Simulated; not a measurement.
TaNi3, 4 atoms in the cell. Symmetry: I4/mmm, No. 139, tetragonal system. Conventional cell: a = 3.627 Å, b = 3.627 Å, c = 7.455 Å, α = 90.00°, β = 90.00°, γ = 90.00°. Ta (site symmetry 4/mmm) is surrounded by 12 Ni at 2.56 to 2.60 Å. Around Ni (site symmetry 4/mmm) lie 4 Ta at 2.56 Å and 8 Ni at 2.60 Å. Ni (site symmetry -4m2) is surrounded by 8 Ni at 2.56 to 2.60 Å and 4 Ta at 2.60 Å. 

| Property | Result |
| --- | --- |
| Program | unnamed code |
| Task | single point |
| Functional | PBEsol |
| Potentials or basis | built-in PAW |
| Cutoff | 420 eV (not typed: the program's choice for these potentials) |
| k mesh | 9 × 9 × 9 |
| Occupations | fermi-dirac, width 0.05 eV |
| Spin | collinear spin, ferromagnetic start |
| Starting moments | [0.0, 0.7333333333, 0.7333333333, 0.7333333333] μB |
| Fixed moment | 2.2 μB |

Potentials or basis: built-in PAW.

Launch:

```bash
$ dft run input.yaml --threads 2 --pin off --max-ram 5632MiB --backend cpu --events-out ev --progress --plain --runs-dir out
```

Hardware: 2 threads of Arm Neoverse V2, on a shared host.

How long does it take, and how much memory?

It took 10 s on 2 threads of Arm Neoverse V2, on a shared host, peak memory 0.5 GiB. Counts: scf iterations 12, plane waves 977, k points 75, bands 42.
